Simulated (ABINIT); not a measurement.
# Ti (Im-3m) in ABINIT: further runs, part 2 of 2

ABINIT 10.8.3 (patched build). The steps go on from the part before.

### Step 3. Equation of state, BP86+D4

Input file run.py:

```python
import json, os
import numpy as np
from ase.eos import EquationOfState
from ase.units import GPa
from ase.calculators.mixing import SumCalculator
from dftd4.ase import DFTD4
from ase.calculators.abinit import Abinit, AbinitProfile
from ase import Atoms

atoms = Atoms(['Ti'],
              cell=[[-1.641, 1.641, 1.641], [1.641, -1.641, 1.641], [1.641, 1.641, -1.641]],
              scaled_positions=[[0.0, 0.0, 0.0]],
              pbc=True)

profile = AbinitProfile(command='abinit', pp_paths=[os.path.abspath('pseudos')])
params = dict(
    pps='pawxml', xc='PBE',
    ecut=408.1708,
    pawecutdg=816.3416,
    kptopt=1,
    ngkpt=[11, 11, 11],
    nshiftk=1,
    shiftk=[0.0, 0.0, 0.0],
    ixc=-106132,
    nband=10,
    occopt=3,
    tsmear=0.05,
    nstep=100,
    tolvrs=1e-09,
    prtwf=0,
    prtden=0,
)

cell0 = atoms.cell.copy()
volumes, energies = [], []
for i, x in enumerate([0.94, 0.96, 0.98, 1.0, 1.02, 1.04, 1.06]):
    atoms.set_cell(cell0 * x ** (1 / 3), scale_atoms=True)
    atoms.calc = SumCalculator([Abinit(profile=profile, directory=f'v{i}', **params), DFTD4(method='bp86')])
    volumes.append(atoms.get_volume() / len(atoms))
    dft, disp = atoms.calc.mixer.calcs
    energies.append((dft.get_property('free_energy', atoms) + disp.get_property('energy', atoms)) / len(atoms))
    print(f'{x:5.2f} {volumes[-1]:10.5f} A^3/atom {energies[-1]:14.6f} eV/atom', flush=True)
    json.dump(dict(volumes=volumes, energies=energies), open('results.json', 'w'))
v0, e0, b0 = EquationOfState(volumes, energies, eos='sjeos').fit()
print(f'V0 {v0:.4f} A^3/atom  E0 {e0:.6f} eV/atom  B0 {b0 / GPa:.2f} GPa')
```

Potentials or basis: JTH PAW PBE v2.0.

The run is started by

```sh
python run.py
```

Log:

```text
0.94   16.61551 A^3/atom   -1596.391730 eV/atom
 0.96   16.96903 A^3/atom   -1596.389180 eV/atom
 0.98   17.32255 A^3/atom   -1596.381409 eV/atom
 1.00   17.67607 A^3/atom   -1596.369564 eV/atom
 1.02   18.02959 A^3/atom   -1596.353366 eV/atom
 1.04   18.38311 A^3/atom   -1596.334052 eV/atom
 1.06   18.73664 A^3/atom   -1596.311335 eV/atom
V0 16.6190 A^3/atom  E0 -1596.391748 eV/atom  B0 118.79 GPa
```

abinit.in:

```text
ecut 408.1708 eV
ixc -106132
kptopt 1
natom 1
nband 10
ngkpt
11 11 11
nshiftk 1
nsppol 1
nstep 100
occopt 3
pawecutdg 816.3416 eV
prtden 0
prtwf 0
shiftk
0.0 0.0 0.0
tolvrs 1e-09
tsmear 0.05 eV
#Definition of the unit cell
acell
1.00000000000000 1.00000000000000 1.00000000000000 Angstrom
rprim
-1.67318464159486 1.67318464159486 1.67318464159486
1.67318464159486 -1.67318464159486 1.67318464159486
1.67318464159486 1.67318464159486 -1.67318464159486
chkprim 0 # Allow non-primitive cells
#Definition of the atom types
ntypat 1
znucl 22
#Enumerate different atomic species
typat
 1
pseudos "./pseudos/Ti.GGA_PBE-JTH.xml"
#Definition of the atoms
xcart
0.00000000000000 0.00000000000000 0.00000000000000
chkexit 1 # abinit.exit file in the running directory terminates after the current SCF
```

abinit.abo:

```text
.Version 10.8.3 of ABINIT
 Symmetries : space group Im -3 m (#229); Bravais cI (body-center cubic)
================================================================================
 Values of the parameters that define the memory need of the present run
     intxc =       0    ionmov =       0      iscf =      17    lmnmax =      18
     lnmax =       6     mgfft =      20  mpssoang =       3    mqgrid =    3001
     natom =       1  nloc_mem =       2    nspden =       1   nspinor =       1
    nsppol =       1      nsym =      48    n1xccc =       1    ntypat =       1
    occopt =       3   xclevel =       2
       mpw =         370          nfft =        8000          nkpt =          56
 PAW method is used; the additional fine FFT grid is defined by:
   mgfftf=        30    nfftf =     27000
================================================================================
================================================================================

--------------------------------------------------------------------------------
------------- Echo of variables that govern the present computation ------------
--------------------------------------------------------------------------------
 -outvars: echo values of preprocessed input variables --------
            acell      1.8897261259E+00  1.8897261259E+00  1.8897261259E+00 Bohr
              amu      4.78800000E+01
          chkexit           1
          chkprim           0
             ecut      1.50000002E+01 Hartree
                       outvar_i_n : Printing only first  50 k-points.
              ixc     -106132
                       outvar_i_n : Printing only first  50 k-points.
         kptrlatt       11    0    0      0   11    0      0    0   11
[... 184 lines left out ...]
comment             : '"Double-counting" decomposition of free energy'
band_energy         : -8.64252742788848E+00
Ewald energy        : -4.14352229086797E+01
psp_core            :  2.41967544239491E+00
xc_dc               : -1.16899746534566E+01
PAW spherical_terms :  6.97493182679150E-01
internal            : -5.86505563649508E+01
'-kT*entropy'       : -8.92497299874198E-04
total_energy_dc     : -5.86514488622506E+01
total_energy_dc_eV  : -1.59598722887711E+03
...

--- !EnergyTermsWithPAWCore
iteration_state     : {dtset: 1, }
comment             : 'Components of total free energy, including PAW core contributions'
Total energy        : -8.54136242472273E+02
Total energy DC     : -8.54136242263295E+02
Total energy (eV)   : -2.32422312006039E+04
Total energy DC (eV): -2.32422311949173E+04
...

 Cartesian components of stress tensor (hartree/bohr^3)
  sigma(1 1)=  2.74024558E-04  sigma(3 2)=  0.00000000E+00
  sigma(2 2)=  2.74024558E-04  sigma(3 1)=  0.00000000E+00
  sigma(3 3)=  2.74024558E-04  sigma(2 1)=  0.00000000E+00

-Cartesian components of stress tensor (GPa)         [Pressure= -8.0621E+00 GPa]
- sigma(1 1)=  8.06208084E+00  sigma(3 2)=  0.00000000E+00
- sigma(2 2)=  8.06208084E+00  sigma(3 1)=  0.00000000E+00
- sigma(3 3)=  8.06208084E+00  sigma(2 1)=  0.00000000E+00

== END DATASET(S) ==============================================================
================================================================================

 -outvars: echo values of variables after computation  --------
            acell      1.8897261259E+00  1.8897261259E+00  1.8897261259E+00 Bohr
           etotal     -5.8651448862E+01
            fcart     -0.0000000000E+00 -0.0000000000E+00 -0.0000000000E+00
            rprim     -1.6731846416E+00  1.6731846416E+00  1.6731846416E+00
                       1.6731846416E+00 -1.6731846416E+00  1.6731846416E+00
                       1.6731846416E+00  1.6731846416E+00 -1.6731846416E+00
           strten      2.7402455797E-04  2.7402455797E-04  2.7402455797E-04
                       0.0000000000E+00  0.0000000000E+00  0.0000000000E+00
 Calculation completed.
```

Results:

* Equilibrium volume: 16.62 Å³/atom (rough: see the caveat)
* Bulk modulus: 119 GPa (rough)

Energy against volume, from the lowest point:
| volume (Å³/atom) | energy (meV/atom) |
| --- | --- |
| 16.616 | 0.00 |
| 16.969 | 2.55 |
| 17.323 | 10.32 |
| 17.676 | 22.17 |
| 18.030 | 38.36 |
| 18.383 | 57.68 |
| 18.737 | 80.39 |

Caveat: pressures at fixed basis lie under the slope of the energies; the minimum lies near or beyond the end of the volumes run; the log and the count of SCF iterations are those of the last ABINIT call alone; the PAW data sets were made with another functional, which shifts forces and pressure a little.

### Step 4. Equation of state, PBEsol+D3

Changes to run.py since step 3:

```diff
@@ -5,3 +5,3 @@
 from ase.calculators.mixing import SumCalculator
-from dftd4.ase import DFTD4
+from dftd3.ase import DFTD3
 from ase.calculators.abinit import Abinit, AbinitProfile
@@ -23,3 +23,3 @@
     shiftk=[0.0, 0.0, 0.0],
-    ixc=-106132,
+    ixc=-116133,
     nband=10,
@@ -37,3 +37,3 @@
     atoms.set_cell(cell0 * x ** (1 / 3), scale_atoms=True)
-    atoms.calc = SumCalculator([Abinit(profile=profile, directory=f'v{i}', **params), DFTD4(method='bp86')])
+    atoms.calc = SumCalculator([Abinit(profile=profile, directory=f'v{i}', **params), DFTD3(method='pbesol', damping='d3zero')])
     volumes.append(atoms.get_volume() / len(atoms))
@@ -43,3 +43,3 @@
     json.dump(dict(volumes=volumes, energies=energies), open('results.json', 'w'))
-v0, e0, b0 = EquationOfState(volumes, energies, eos='sjeos').fit()
+v0, e0, b0 = EquationOfState(volumes, energies, eos='birchmurnaghan').fit()
 print(f'V0 {v0:.4f} A^3/atom  E0 {e0:.6f} eV/atom  B0 {b0 / GPa:.2f} GPa')
```

The run is started by

```sh
python run.py
```

The run converged. Its results:

```yaml
Equilibrium_volume: "15.83 Å³/atom (rough: see the caveat)"
Bulk_modulus: 120 GPa (rough)
```

Energy against volume, from the lowest point:
| volume (Å³/atom) | energy (meV/atom) |
| --- | --- |
| 16.616 | 0.00 |
| 16.969 | 13.91 |
| 17.323 | 32.15 |
| 17.676 | 54.09 |
| 18.030 | 79.50 |
| 18.383 | 107.80 |
| 18.737 | 139.07 |

Caveat: pressures at fixed basis lie under the slope of the energies; the minimum lies near or beyond the end of the volumes run; the log and the count of SCF iterations are those of the last ABINIT call alone; the PAW data sets were made with another functional, which shifts forces and pressure a little.

### Step 5. Band structure, SCAN

Input file run.abi:

```
# Datasets: ground state, then fixed potential
ndtset 2

# Pseudopotentials
pp_dirpath "./"
pseudos "Ti.GGA_PBE-JTH.xml"

# Structure
acell 3*1.0 Angstrom
rprim
    -1.6410000000     1.6410000000     1.6410000000
     1.6410000000    -1.6410000000     1.6410000000
     1.6410000000     1.6410000000    -1.6410000000
ntypat 1
znucl 22
natom 1
typat 1
xred
     0.0000000000     0.0000000000     0.0000000000

# Plane-wave basis
ecut 18.0
pawecutdg 36.0

# Exchange and correlation
ixc -263267
usekden 1
pawxcdev 0

# Bands and occupations
occopt 3
tsmear 0.00183747

# SCF cycle
nstep 100

# Output
iomode 3
prtwf 0
prteig 0
prtebands 0
prtden1 1
prtkden1 1

# Dataset 1
kptopt1 1
ngkpt1 11 11 11
nshiftk1 1
shiftk1 0.0 0.0 0.0
nband1 10
tolvrs1 1.0e-7

# Dataset 2: bands along G-H-N-G-P-H
iscf2 -2
getden2 1
getkden2 1
nband2 16
nbdbuf2 4
tolwfr2 1.0e-11
kptopt2 -5
ndivsm2 5
prteig2 1
kptbounds2
     0.0000000000     0.0000000000     0.0000000000
     0.5000000000    -0.5000000000     0.5000000000
     0.0000000000     0.0000000000     0.5000000000
     0.0000000000     0.0000000000     0.0000000000
     0.2500000000     0.2500000000     0.2500000000
     0.5000000000    -0.5000000000     0.5000000000
```

The run is started by

```sh
abinit run.abi > log 2>&1
```

Results (log left out):

* Free energy: -1505.4057 eV
* Pressure: -3.5 GPa
* Band gap on the k mesh: none (metal or under the smearing width)
* Valence electrons inside the program's atomic spheres: Ti 10.11 (radii [1.2214] Å)

Levels at the corners of the path, in eV from the Fermi level:
```
point  band 2  band 3  band 4  band 5  band 6  band 7  band 8  band 9  band 10  band 11
    Γ  -33.94  -33.94  -33.94   -6.29    1.10    1.10    1.10    2.87     2.87    17.88
    H  -34.39  -34.39  -34.39   -2.16   -2.16    4.06    4.06    4.06     8.49     8.49
    N  -34.59  -34.15  -33.95   -2.54   -0.34    0.97    2.86    3.21     4.42     8.94
    Γ  -33.94  -33.94  -33.94   -6.29    1.10    1.10    1.10    2.87     2.87    17.88
    P  -34.26  -34.26  -34.26   -0.65   -0.65   -0.65    3.27    3.27     9.21     9.21
    H  -34.39  -34.39  -34.39   -2.16   -2.16    4.06    4.06    4.06     8.49     8.49
```

Caveat: totals of a meta-GGA on PAW files have another zero than those of a GGA; the PAW data sets were made with another functional, which shifts forces and pressure a little.

### Step 6. Equation of state, PBE+D4

Changes to run.py since step 4:

```diff
@@ -5,3 +5,3 @@
 from ase.calculators.mixing import SumCalculator
-from dftd3.ase import DFTD3
+from dftd4.ase import DFTD4
 from ase.calculators.abinit import Abinit, AbinitProfile
@@ -23,3 +23,3 @@
     shiftk=[0.0, 0.0, 0.0],
-    ixc=-116133,
+    ixc=11,
     nband=10,
@@ -37,3 +37,3 @@
     atoms.set_cell(cell0 * x ** (1 / 3), scale_atoms=True)
-    atoms.calc = SumCalculator([Abinit(profile=profile, directory=f'v{i}', **params), DFTD3(method='pbesol', damping='d3zero')])
+    atoms.calc = SumCalculator([Abinit(profile=profile, directory=f'v{i}', **params), DFTD4(method='pbe')])
     volumes.append(atoms.get_volume() / len(atoms))
```

Potentials or basis: JTH PAW PBE v2.0.

The run is started by

```sh
python run.py
```

Log:

```text
0.94   16.61551 A^3/atom   -1596.047404 eV/atom
 0.96   16.96903 A^3/atom   -1596.049853 eV/atom
 0.98   17.32255 A^3/atom   -1596.047396 eV/atom
 1.00   17.67607 A^3/atom   -1596.040521 eV/atom
 1.02   18.02959 A^3/atom   -1596.029296 eV/atom
 1.04   18.38311 A^3/atom   -1596.014505 eV/atom
 1.06   18.73664 A^3/atom   -1595.996267 eV/atom
V0 16.9644 A^3/atom  E0 -1596.049880 eV/atom  B0 107.76 GPa
```

abinit.in:

```text
ecut 408.1708 eV
ixc 11
kptopt 1
natom 1
nband 10
ngkpt
11 11 11
nshiftk 1
nsppol 1
nstep 100
occopt 3
pawecutdg 816.3416 eV
prtden 0
prtwf 0
shiftk
0.0 0.0 0.0
tolvrs 1e-09
tsmear 0.05 eV
#Definition of the unit cell
acell
1.00000000000000 1.00000000000000 1.00000000000000 Angstrom
rprim
-1.67318464159486 1.67318464159486 1.67318464159486
1.67318464159486 -1.67318464159486 1.67318464159486
1.67318464159486 1.67318464159486 -1.67318464159486
chkprim 0 # Allow non-primitive cells
#Definition of the atom types
ntypat 1
znucl 22
#Enumerate different atomic species
typat
 1
pseudos "./pseudos/Ti.GGA_PBE-JTH.xml"
#Definition of the atoms
xcart
0.00000000000000 0.00000000000000 0.00000000000000
chkexit 1 # abinit.exit file in the running directory terminates after the current SCF
```

abinit.abo:

```text
.Version 10.8.3 of ABINIT
 Symmetries : space group Im -3 m (#229); Bravais cI (body-center cubic)
================================================================================
 Values of the parameters that define the memory need of the present run
     intxc =       0    ionmov =       0      iscf =      17    lmnmax =      18
     lnmax =       6     mgfft =      20  mpssoang =       3    mqgrid =    3001
     natom =       1  nloc_mem =       2    nspden =       1   nspinor =       1
    nsppol =       1      nsym =      48    n1xccc =       1    ntypat =       1
    occopt =       3   xclevel =       2
       mpw =         370          nfft =        8000          nkpt =          56
 PAW method is used; the additional fine FFT grid is defined by:
   mgfftf=        30    nfftf =     27000
================================================================================
================================================================================

--------------------------------------------------------------------------------
------------- Echo of variables that govern the present computation ------------
--------------------------------------------------------------------------------
 -outvars: echo values of preprocessed input variables --------
            acell      1.8897261259E+00  1.8897261259E+00  1.8897261259E+00 Bohr
              amu      4.78800000E+01
          chkexit           1
          chkprim           0
             ecut      1.50000002E+01 Hartree
                       outvar_i_n : Printing only first  50 k-points.
              ixc          11
                       outvar_i_n : Printing only first  50 k-points.
         kptrlatt       11    0    0      0   11    0      0    0   11
          kptrlen      6.02415378E+01
            natom           1
            nband          10
            ngfft          20      20      20
          ngfftdg          30      30      30
             nkpt          56
            nstep         100
             nsym          48
           ntypat           1
                       prtocc : prtvol=0, do not print more k-points.
           occopt           3
        pawecutdg      3.00000005E+01 Hartree
         pawxcdev           0
           prtden           0
            prtwf           0
            rprim     -1.6731846416E+00  1.6731846416E+00  1.6731846416E+00
                       1.6731846416E+00 -1.6731846416E+00  1.6731846416E+00
                       1.6731846416E+00  1.6731846416E+00 -1.6731846416E+00
          spgroup         229
           tolvrs      1.00000000E-09
           tsmear      1.83746611E-03 Hartree
            typat      1
           useylm           1
                       outvars : Printing only first  50 k-points.
            znucl       22.00000

================================================================================

 chkinp: Checking input parameters for consistency.

================================================================================
== DATASET  1 ==================================================================

--- !DatasetInfo
[... 105 lines left out ...]

 ----iterations are completed or convergence reached----

 Mean square residual over all n,k,spin=   17.158E-09; max=  76.090E-07
 reduced coordinates (array xred) for    1 atoms
       0.000000000000      0.000000000000      0.000000000000
 rms dE/dt=  0.0000E+00; max dE/dt=  0.0000E+00; dE/dt below (all hartree)
    1       0.000000000000      0.000000000000      0.000000000000

 cartesian coordinates (angstrom) at end:
    1      0.00000000000000     0.00000000000000     0.00000000000000

 cartesian forces (hartree/bohr) at end:
    1     -0.00000000000000    -0.00000000000000    -0.00000000000000
 frms,max,avg= 0.0000000E+00 0.0000000E+00   0.000E+00  0.000E+00  0.000E+00 h/b

 cartesian forces (eV/Angstrom) at end:
    1     -0.00000000000000    -0.00000000000000    -0.00000000000000
 frms,max,avg= 0.0000000E+00 0.0000000E+00   0.000E+00  0.000E+00  0.000E+00 e/A
 length scales=  1.889726125908  1.889726125908  1.889726125908 bohr
              =  1.000000000000  1.000000000000  1.000000000000 angstroms
 Fermi (or HOMO) energy (hartree) =   0.24715   Average Vxc (hartree)=  -0.39339
 Eigenvalues (hartree) for nkpt=  56  k points:
 kpt#   1, nband= 10, wtk=  0.00075, kpt=  0.0000  0.0000  0.0000 (reduced coord)
  -1.83463   -0.95059   -0.95059   -0.95059    0.03492    0.28110    0.28110    0.28110
   0.34002    0.34002
      occupation numbers for kpt#   1
   2.00000    2.00000    2.00000    2.00000    2.00000    0.00000    0.00000    0.00000
   0.00000    0.00000
 prteigrs : prtvol=0 or 1, do not print more k-points.

--- !EnergyTerms
iteration_state     : {dtset: 1, }
comment             : Components of total free energy in Hartree
kinetic             :  7.67202432193842E+00
hartree             :  1.20086578333697E+01
xc                  : -3.20510184385088E+00
Ewald energy        : -4.14352229086797E+01
psp_core            :  2.41967544239491E+00
local_psp           : -3.59104294016957E+01
PAW spherical_terms : -1.93614841377516E-01
internal            : -5.86440113979008E+01
'-kT*entropy'       : -9.06041731383755E-04
total_energy        : -5.86449174396322E+01
total_energy_eV     : -1.59580949981350E+03
...

--- !EnergyTermsDC
iteration_state     : {dtset: 1, }
comment             : '"Double-counting" decomposition of free energy'
band_energy         : -8.62295332648914E+00
Ewald energy        : -4.14352229086797E+01
psp_core            :  2.41967544239491E+00
xc_dc               : -1.16454828348148E+01
PAW spherical_terms :  6.39974032271394E-01
internal            : -5.86440095953174E+01
'-kT*entropy'       : -9.06041731383755E-04
total_energy_dc     : -5.86449156370487E+01
total_energy_dc_eV  : -1.59580945076270E+03
...

--- !EnergyTermsWithPAWCore
iteration_state     : {dtset: 1, }
comment             : 'Components of total free energy, including PAW core contributions'
Total energy        : -8.53804955397458E+02
Total energy DC     : -8.53804953594875E+02
Total energy (eV)   : -2.32332164200528E+04
Total energy DC (eV): -2.32332163710020E+04
...

 Cartesian components of stress tensor (hartree/bohr^3)
  sigma(1 1)=  2.52225260E-04  sigma(3 2)=  0.00000000E+00
  sigma(2 2)=  2.52225260E-04  sigma(3 1)=  0.00000000E+00
  sigma(3 3)=  2.52225260E-04  sigma(2 1)=  0.00000000E+00

-Cartesian components of stress tensor (GPa)         [Pressure= -7.4207E+00 GPa]
- sigma(1 1)=  7.42072335E+00  sigma(3 2)=  0.00000000E+00
- sigma(2 2)=  7.42072335E+00  sigma(3 1)=  0.00000000E+00
- sigma(3 3)=  7.42072335E+00  sigma(2 1)=  0.00000000E+00

== END DATASET(S) ==============================================================
================================================================================

 -outvars: echo values of variables after computation  --------
            acell      1.8897261259E+00  1.8897261259E+00  1.8897261259E+00 Bohr
           etotal     -5.8644915637E+01
            fcart     -0.0000000000E+00 -0.0000000000E+00 -0.0000000000E+00
            rprim     -1.6731846416E+00  1.6731846416E+00  1.6731846416E+00
                       1.6731846416E+00 -1.6731846416E+00  1.6731846416E+00
                       1.6731846416E+00  1.6731846416E+00 -1.6731846416E+00
           strten      2.5222525995E-04  2.5222525995E-04  2.5222525995E-04
                       0.0000000000E+00  0.0000000000E+00  0.0000000000E+00
 Calculation completed.
```

What came out:

* Equilibrium volume: 16.96 Å³/atom
* Bulk modulus: 108 GPa
* Pressure derivative of the bulk modulus: 3.5 (rough: it moves with the points fitted)

Energy against volume, from the lowest point:
```
volume (Å³/atom)  energy (meV/atom)
          16.616               2.45
          16.969               0.00
          17.323               2.46
          17.676               9.33
          18.030              20.56
          18.383              35.35
          18.737              53.59
```

Caveat: pressures at fixed basis lie under the slope of the energies; the log and the count of SCF iterations are those of the last ABINIT call alone.
